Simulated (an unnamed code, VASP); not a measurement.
## Sr3SnO in VASP and in the unnamed code

```
CELL_PARAMETERS angstrom
5.12000 0.00000 0.00000
0.00000 5.12000 0.00000
0.00000 0.00000 5.12000
ATOMIC_POSITIONS crystal
Sn 0.00000 0.00000 0.00000
Sr 0.50000 0.50000 0.00000
Sr 0.50000 0.00000 0.50000
Sr 0.00000 0.50000 0.50000
O 0.50000 0.50000 0.50000
```

Alike in both runs: task band structure; functional PBEsol; k mesh 4 × 4 × 4; occupations fermi-dirac, width 0.05 eV; spin-orbit coupling, no magnetisation.

|  | VASP | unnamed code |
| --- | --- | --- |
| version | VASP 6.6.1 | unnamed code |
| potentials or method | VASP PAW PBE potentials, release 64 (Sn_d, Sr_sv, O) | unnamed-code PAW |
| plane-wave cutoff (eV) | 520 | 420 |
| valence electrons in the cell | 50 | 50 |

The unnamed code gave:

```
gap on the k mesh at the Fermi level (eV) : 0.41
least direct gap on the mesh (eV)         : 0.41
pressure (GPa)                            : -0.9
```

Problem. Estimate VASP's values.

Solution. gap on the k mesh at the Fermi level (eV): 0.40; least direct gap on the mesh (eV): 0.40; pressure (GPa): -0.6.

The functional is the same, so the differences come from potentials, cutoffs and numerics.

Caveats: the PAW data sets were made with another functional, which shifts forces and pressure a little (VASP); the PAW data sets come from PBE, with cores solved anew for the run's functional, which leaves a small shift of forces and pressure (unnamed code).

Cost of the runs:

- unnamed code: 170 s of wall time on 2 threads of an Intel Xeon at 2.5 GHz (Skylake/Cascade Lake), started by `dft run input.yaml --threads 2 --pin off --max-ram 5632MiB --backend cpu --events-out ev --progress --plain --runs-dir out`.

Each time is that of a single run on a shared host, so it is rough. A run may also have computed things that aren't shown. The unnamed code was a development build.
